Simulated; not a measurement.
Start of a relaxation, 1 SiH3Cl a cell, inverted, over a bridge N-Nb site (NbN, Fm-3m (No. 225), (1 0 0) face):

```xyz
29
Lattice="6.2012 0.0000 0.0000 0.0000 6.2012 0.0000 0.0000 0.0000 24.9689" Properties=species:S:1:pos:R:3 pbc="T T T"
Nb    3.1006    3.1006    8.0000
Nb    3.1006    0.0000    8.0000
Nb    0.0000    3.1006    8.0000
Nb    0.0000    0.0000    8.0000
N     1.5503    1.5503    8.0000
N     1.5503    4.6509    8.0000
N     4.6509    1.5503    8.0000
N     4.6509    4.6509    8.0000
Nb    4.6509    4.6509   10.2290
Nb    4.6509    1.5503   10.2290
Nb    1.5503    4.6509   10.2290
Nb    1.5503    1.5503   10.2290
N     3.1006    3.1006   10.1550
N     3.1006    0.0000   10.1550
N     0.0000    3.1006   10.1550
N     0.0000    0.0000   10.1550
Nb    0.0000    0.0000   12.2803
Nb    0.0000    3.1006   12.2803
Nb    3.1006    0.0000   12.2803
Nb    3.1006    3.1006   12.2803
N     4.6509    4.6509   12.5729
N     4.6509    1.5503   12.5729
N     1.5503    4.6509   12.5729
N     1.5503    1.5503   12.5729
Si    0.6524    5.2567   15.6431
Cl    0.6524    5.2567   17.7369
H    -0.6050    5.8408   15.1529
H     0.7751    3.8757   15.1529
H     1.7870    6.0535   15.1529
```

Computed with an electronic-structure code, DFT PBE+D3(BJ), scalar-relativistic, plane waves, PAW. Plane waves to 420 eV, a k mesh through Γ of 3×3×1 on the computed 29-atom cell and Gaussian smearing (0.10 eV); no spin polarisation. The cell repeats along c with a dipole correction in the vacuum.

Atoms 1, 2, 3, 4, 5, 6, 7, 8 (counted from 1) are held. The cell is fixed. Force threshold 0.04 eV/Å.

| step | E − E_final (eV) | largest force (eV/Å) |
| --- | --- | --- |
| 1 | 1.732 | 0.675 |
| 2 | 1.672 | 0.185 |
| 3 | 1.625 | 0.179 |
| 4 | 1.574 | 0.251 |
| 5 | 1.516 | 0.186 |
| 6 | 1.429 | 0.293 |
| 7 | 1.345 | 0.321 |
| 8 | 1.325 | 0.469 |
| 9 | 1.281 | 0.175 |
| 10 | 1.166 | 0.368 |
| 11 | 1.196 | 0.897 |
| 12 | 1.082 | 0.303 |
| 13 | 1.040 | 0.333 |
| 14 | 0.977 | 0.330 |
| 15 | 0.896 | 0.239 |
| 16 | 0.834 | 0.526 |
| 17 | 0.772 | 0.200 |
| 18 | 0.718 | 0.192 |
| 19 | 0.652 | 0.322 |
| 20 | 0.583 | 0.371 |
| 21 | 0.530 | 0.377 |
| 22 | 0.485 | 0.206 |
| 23 | 0.451 | 0.152 |
| 24 | 0.419 | 0.204 |
| 25 | 0.388 | 0.122 |
| 26 | 0.361 | 0.130 |
| 27 | 0.333 | 0.195 |
| 28 | 0.303 | 0.165 |
| 29 | 0.272 | 0.185 |
| 30 | 0.234 | 0.219 |

(1) What is the final structure?

The end is the local minimum or symmetric point that this start leads to. The slab is only 4.4 Å thick, so the energy isn't converged with thickness.

Answers

(1)
```xyz
29
Lattice="6.2012 0.0000 0.0000 0.0000 6.2012 0.0000 0.0000 0.0000 24.9689" Properties=species:S:1:pos:R:3 pbc="T T T"
Nb    3.1006    3.1006    8.0000
Nb    3.1006    0.0000    8.0000
Nb    0.0000    3.1006    8.0000
Nb    0.0000    0.0000    8.0000
N     1.5503    1.5503    8.0000
N     1.5503    4.6509    8.0000
N     4.6509    1.5503    8.0000
N     4.6509    4.6509    8.0000
Nb    4.8124    4.6564   10.2384
Nb    4.4888    1.5611   10.2309
Nb    1.3723    4.6538   10.1088
Nb    1.7187    1.5597   10.1323
N     3.1005    3.2881   10.1170
N     3.0990   -0.1710   10.1246
N    -0.0252    2.9274   10.0852
N    -0.0227    0.1844   10.0806
Nb   -0.0809    0.0424   12.2222
Nb   -0.0728    3.0923   12.2407
Nb    3.2021    0.0896   12.2481
Nb    3.2164    3.0072   12.2692
N     4.6259    4.6654   12.4787
N     4.7167    1.5474   12.5773
N     1.5744    4.6489   12.4178
N     1.5666    1.5510   12.3618
Si    1.4191    4.7862   14.1789
Cl    2.9871    3.1547   14.8318
H     0.2888    5.9199   14.2206
H     0.3284    3.6110   14.2942
H     2.5907    5.8612   14.3380
```

Cost: 1 run of about 41 core-minutes, on Intel Xeon 6975P-C (Granite Rapids) (shared hosts).